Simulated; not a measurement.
FeS: computed DOS

Space group P6_3/mmc (No. 194). a = 3.430 Å, b = 3.430 Å, c = 5.790 Å, α = 90.00°, β = 90.00°, γ = 120.00°
| atom | site | symmetry | x | y | z |
| --- | --- | --- | --- | --- | --- |
| Fe | 2a | -3m. | 0.0000 | 0.0000 | 0.0000 |
| S | 2c | -6m2 | 0.3333 | 0.6667 | 0.2500 |

The runs use the primitive cell with vectors (3.430, 0.000, 0.000), (-1.715, 2.970, 0.000), (0.000, 0.000, 5.790) Å, to which the k mesh refers.

The cell comes from COD entry 1011180, which wasn't checked; take it as a given geometry. It is an old determination, and later ones may differ.

Runs of this kind can end on a higher state of the open shell or of the magnetic order, so this needn't be the ground state of the method.

Method: DFT, PBE, all-electron LAPW, scalar-relativistic.

Sampling and basis: a Γ-centred 11×11×6 k mesh, Fermi–Dirac smearing of 0.05 eV, basis error target 0.5 meV/atom, spin-polarised from start moments Fe1 3, Fe2 3 μB, ending with a cell moment of 5.71 μB.

States per eV and cell, averaged over 0.6 eV, from -7.6 to 6.0 eV, with energies (bin centres) from the Fermi level; empty bins are left out. The partial columns, the largest 4 alone, are projections on Löwdin-orthogonalised atomic shells (those that the program's projection atoms carry: the occupied ones and, for some elements, an empty d or f shell; other empty shells have no column), summed over atoms of an element and both spins. Weights on diffuse s and p shells depend on that basis and aren't pure angular character.

```tsv
E (eV)	spin-up	spin-down	Fe 3d	S 3p	Fe 4s	S 3s
-7.4	0.36	0.02	0.05	0.25	0.07	0.01
-6.8	1.44	0.82	0.26	1.60	0.33	0.05
-6.2	1.08	1.35	0.31	1.78	0.24	0.06
-5.6	0.94	0.82	0.34	1.25	0.10	0.05
-5.0	3.65	1.01	1.60	2.87	0.08	0.03
-4.4	1.90	1.87	1.28	2.35	0.04	0.02
-3.8	0.63	2.83	1.16	2.21	0.01	0.01
-3.2	1.56	0.93	1.60	0.83	0.01	0.01
-2.6	4.30	0.29	4.21	0.28	0.02	0.01
-2.0	4.52	0.07	3.93	0.52	0.05	0.05
-1.4	1.53	0.65	1.61	0.44	0.02	0.05
-0.8	1.41	2.04	2.69	0.53	0.03	0.07
-0.2	1.79	3.06	3.73	0.90	0.06	0.04
0.4	1.41	4.26	4.52	0.96	0.07	0.03
1.0	0.16	2.63	2.29	0.34	0.04	0.06
1.6	0.00	2.02	1.48	0.37	0.04	0.07
2.2	0.00	1.91	1.23	0.53	0.06	0.02
2.8	0.13	0.10	0.07	0.05	0.09	0.00
3.4	0.49	0.10	0.02	0.07	0.33	0.01
4.0	0.57	0.46	0.05	0.12	0.49	0.03
4.6	0.78	0.66	0.05	0.16	0.54	0.06
5.2	1.16	0.84	0.06	0.21	0.55	0.10
5.8	0.78	1.16	0.07	0.18	0.43	0.07
```

**Question.** Which of the resolved shells contributes most within 0.3 eV of the Fermi level?

**Answer.** Fe 3d, with 78 % of all states there; S 3p follows with 18 %.

**Question.** Where is the centre of the filled Fe 3d states between -14 eV and the top of the filled states?

**Answer.** -2.43 eV from the Fermi level.

The run behind this (4 atoms in its input) took 2.2 min of wall time on one thread (processor not recorded). The program was a development build.
